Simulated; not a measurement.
**GdTiGe**

**What was measured.** A cell as deposited of tetragonal GdTiGe (space group I4/mmm), temperature not stated, from the Crystallography Open Database (2003), has a, c = 4.080, 15.450 Å and 21.43 Å³/atom.

Level of theory: DFT, PBE+U (U_eff = 6 eV on Gd 4f), scalar-relativistic, collinear spin; plane waves to 420 eV with PAW datasets, 8×8×8 k-mesh, Gaussian smearing of 0.05 eV. The datasets are the program's generated set soft_2.

```
Gd Ti Ge
1.0
    -2.03658    2.03658    7.83532
     2.03658   -2.03658    7.83532
     2.03658    2.03658   -7.83532
Gd Ti Ge
2 2 2
Direct
  0.32477 0.32477 0.00000
  0.67523 0.67523 0.00000
  0.50000 0.00000 0.50000
  0.00000 0.50000 0.50000
  0.11942 0.11942 0.00000
  0.88058 0.88058 0.00000
```

The chain of runs began from a cell as deposited in COD, expanded in volume.

Magnetic state: ferromagnetic, site spin moments Gd 7.30; Ti 0.77; Ge -0.06 μB.

The geometry was relaxed with PBE+U and stays fixed; the gap of the first row includes a band path, the others are on their meshes. A negative pressure means that the level wants a smaller cell.

| level | k-mesh | gap (eV) | P (GPa) | largest spin moment (μB) | f electrons (Löwdin) |
| --- | --- | --- | --- | --- | --- |
| PBE+U (U_eff = 6 eV on Gd 4f) | 8×8×8 | metal | -0.1 | 7.30 | 7.01 |

(1) And under PBE+U (U_eff = 5 eV on Gd 4f) (8×8×8): gap, the largest spin moment, pressure?

(2) Give the gap, the largest spin moment and the pressure for PBE+U (U_eff = 2 eV on Gd 4f) (8×8×8).

Answers:

(1) Gap zero (metallic), pressure -0.1 GPa, largest spin moment 7.30 μB.

(2) Gap zero (metallic), pressure -0.2 GPa, largest spin moment 7.27 μB.

**Why the levels differ.**

From U = 2 to 6 eV on Gd the pressure goes from -0.2 to -0.1 GPa, the crystal stays metallic, and the largest spin moment goes from 7.27 to 7.30 μB.

**Against experiment.** PBE+U gives 4.073, 15.671 Å and 21.67 Å³/atom, +1.1 % in volume (+0.4 % in length) from the database's cell. The axes miss by −0.2 %, +1.4 %, so errors cancel in the volume. PBE tends to overestimate volumes, and a Hubbard U, which takes the open shell out of the bonding, usually adds to that.

No row holds spin–orbit coupling, which matters for elements this heavy.

Open d and f shells can converge to several self-consistent states; this is the one that the run reached.

Pressures are a third of the stress tensor's trace.

Run times: 10 of the runs behind this (inputs of 6 atoms) needed 25 s to 2.5 min of wall time each (median 2.2 min), on 4 threads of Arm Neoverse V1. Of these: PBE+U single point (2 runs), 25 to 28 s each; PBE+U fixed-volume relaxation (7 runs), 2 to 2.5 min each. Launch command: `dft run input.yaml --threads 4 --pin off --max-ram 8192MiB --backend cpu --events-out ev --progress --plain --runs-dir out`. The times give a sense of scale, and aren't a controlled comparison. The hosts were shared with other jobs. The program was a development build.
